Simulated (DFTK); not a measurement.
Write the native input for DFTK 0.8.2 that does the following.

| Quantity | Value |
| --- | --- |
| Task | band structure |
| Functional | LDA |
| Potentials or basis | dojo.nc.sr.lda.v0_4_1.standard.upf (LDA) |
| Cutoff | 1143 eV |
| k mesh | 6 × 6 × 6 |
| Occupations | fermi-dirac, width 0.05 eV |
| Spin | no spin polarisation |
| Valence electrons | F 7, Sc 11 |
| SCF tolerance on the density | 1e-06 |

The structure of ScF3 lies in ScF3.cif:

```cif
data_ScF3
_cell_length_a 4.01245000
_cell_length_b 4.01245000
_cell_length_c 4.01245000
_cell_angle_alpha 90.00000000
_cell_angle_beta 90.00000000
_cell_angle_gamma 90.00000000
_space_group_name_H-M_alt 'P1'
_space_group_name_Hall 'P 1'
_space_group_IT_number 1
loop_
_space_group_symop_operation_xyz
'x,y,z'
loop_
_atom_site_label
_atom_site_type_symbol
_atom_site_symmetry_multiplicity
_atom_site_Wyckoff_symbol
_atom_site_fract_x
_atom_site_fract_y
_atom_site_fract_z
_atom_site_occupancy
Sc1 Sc 1 a 0.0000000000 0.0000000000 0.0000000000 1
F1 F 1 a 0.0000000000 0.0000000000 0.5000000000 1
F2 F 1 a 0.0000000000 0.5000000000 0.0000000000 1
F3 F 1 a 0.5000000000 0.0000000000 0.0000000000 1
```

One way to write it, as run:

run.jl

```julia
using DFTK
using PseudoPotentialData
using Unitful, UnitfulAtomic
using LinearAlgebra, Printf
include("save.jl")
disable_threading()

lines = readlines("ScF3.cif")
tag(name) = parse(Float64, split(only(filter(startswith(name), lines)))[2])
a, b, c = tag.(["_cell_length_a", "_cell_length_b", "_cell_length_c"])
α, β, γ = deg2rad.(tag.(["_cell_angle_alpha", "_cell_angle_beta", "_cell_angle_gamma"]))
cx, cy  = cos(β), (cos(α) - cos(β) * cos(γ)) / sin(γ)
lattice = austrip(1u"Å") * [a b*cos(γ) c*cx; 0 b*sin(γ) c*cy; 0 0 c*sqrt(1 - cx^2 - cy^2)]
sites     = split.(lines[findlast(startswith("_atom_site_"), lines)+1:end])
symbols   = [Symbol(s[2]) for s in sites]
positions = [parse.(Float64, s[5:7]) for s in sites]
pseudopotentials = PseudoFamily("dojo.nc.sr.lda.v0_4_1.standard.upf")
elements = Dict(s => ElementPsp(s, pseudopotentials) for s in unique(symbols))
atoms    = [elements[s] for s in symbols]

build_model(lattice, positions; symmetries=true) =
    model_DFT(lattice, atoms, positions;
              functionals=LDA(),
              temperature=austrip(0.05u"eV"),
              smearing=Smearing.FermiDirac(),
              symmetries)
Ecut  = 42.0  # hartree
kgrid = [6, 6, 6]
tol   = 1e-6
to_GPa = ustrip(uconvert(u"GPa", 1u"hartree/bohr^3"))

model = build_model(lattice, positions)
basis = PlaneWaveBasis(model; Ecut, kgrid)
display(basis)
scfres = self_consistent_field(basis;
                               tol,
                               nbandsalg=AdaptiveBands(model; n_bands_converge=21))
display(scfres.energies)
@printf "Fermi level: %.6f eV\n" ustrip(auconvert(u"eV", something(scfres.εF, NaN)))
forces = compute_forces_cart(scfres)
println("Forces (eV/Å)")
for (s, f) in zip(symbols, forces)
    @printf "%-3s %12.6f %12.6f %12.6f\n" s ustrip.(auconvert.(u"eV/Å", f))...
end
stress = compute_stresses_cart(scfres)
println("Stress (GPa)")
display(round.(stress * to_GPa; digits=4))
println("Levels at the first k-point (eV): ", round.(ustrip.(auconvert.(u"eV", scfres.eigenvalues[1][1:scfres.n_bands_converge])); digits=4))
save_scf!(scfres; forces, stress)

points = Dict("G" => [0.0, 0.0, 0.0], "M" => [0.5, 0.5, 0.0], "R" => [0.5, 0.5, 0.5], "X" => [0.0, 0.5, 0.0])
segments = [("G", "X", 6), ("X", "M", 6), ("M", "G", 8), ("G", "R", 10), ("R", "X", 8), ("M", "R", 6)]
kcoords = vcat([[points[a] + t * (points[b] - points[a]) for t in range(0, 1, n)] for (a, b, n) in segments]...)
bands = compute_bands(scfres, ExplicitKpoints(kcoords); n_bands=23, tol=1e-5)
for (k, ε) in zip(bands.basis.kpoints, bands.eigenvalues)
    @printf "%d %8.4f %8.4f %8.4f " k.spin k.coordinate...
    println(join([@sprintf("%9.4f", e) for e in ustrip.(auconvert.(u"eV", ε .- scfres.εF))]))
end
results["band_energies"] = rows(bands.eigenvalues); results["band_kpoints"] = rows(kcoords)
```

Potentials or basis: dojo.nc.sr.lda.v0_4_1.standard.upf (LDA).

The run is started by

```console
$ julia --threads=1 run.jl  # save.jl only writes the numbers to a file and isn't shown; printed stress counts tension as positive; times include loading and compiling
```

It gave:

```json
{
 "Pressure": "-3.2 GPa",
 "Band gap on the k mesh": "6.24 eV, indirect (least direct gap 6.79 eV)",
 "Band gap along the path": "6.24 eV, indirect (least direct gap 6.79 eV)"
}
```

Run time: 2.8 min on 1 thread of Intel(R) Xeon(R) 6975P-C (Granite Rapids), with other jobs on the host, peak memory 2.1 GiB.
